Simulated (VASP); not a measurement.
Zn3Ni under changes of volume

One of the cells (12.903 Å³/atom); the others are scaled copies at fixed shape and fractional positions:

```
Zn Ni
1.0
    -1.81852    1.81852    3.90167
     1.81852   -1.81852    3.90167
     1.81852    1.81852   -3.90167
Zn Ni
3 1
Direct
  0.50000 0.50000 0.00000
  0.25000 0.75000 0.50000
  0.75000 0.25000 0.50000
  0.00000 0.00000 0.00000
```

The cell comes from a database or a generator and needn't be the stable form of this composition.

```yaml
Program: VASP 6.6.1
Functional: PBE
Potentials_or_basis: VASP PAW PBE potentials, release 64 (Zn, Ni)
Cutoff: 520 eV
k_mesh: 10 × 10 × 10
Occupations: fermi-dirac, width 0.05 eV
Spin: collinear spin, ferromagnetic start
Starting_moments: "[0.0, 0.0, 0.0, 1.0] μB"
```

```csv
volume (Å³/atom),energy over the lowest point (meV/atom),pressure (GPa)
11.891,56.53,15.4
12.144,35.27,11.7
12.397,19.56,8.4
12.903,?,?
13.156,0.00,0.4
13.409,1.07,-1.7
```

Question: What does the run at 12.903 Å³/atom give?

Answer: Energy over the lowest point 2.43 meV/atom; pressure 2.8 GPa.

Worked out: A Birch-Murnaghan fit of order 3 (a polynomial in V^(-2/3)) to the other rows has its minimum at 13.20 Å³/atom with B0 = V·E''(V) = 113 GPa and B' = 5.0 at fixed shape and positions, which overstates the stiffness. It gives 2.43 meV/atom at 12.903 Å³/atom, against the run's 2.43, and -dE/dV = 2.7 GPa, against 2.8.

Energies are extrapolated to zero smearing.

Time and hardware: 6 timed runs behind this (PBE equation of state; inputs of 4 atoms) took 5.6 to 5.8 min of wall time each (median 5.6 min), on one MPI rank of AMD EPYC 9R45 (Zen 5). Launch command: `mpirun -np 1 vasp_std > vasp.out`. The hosts were shared, so the times are rough.
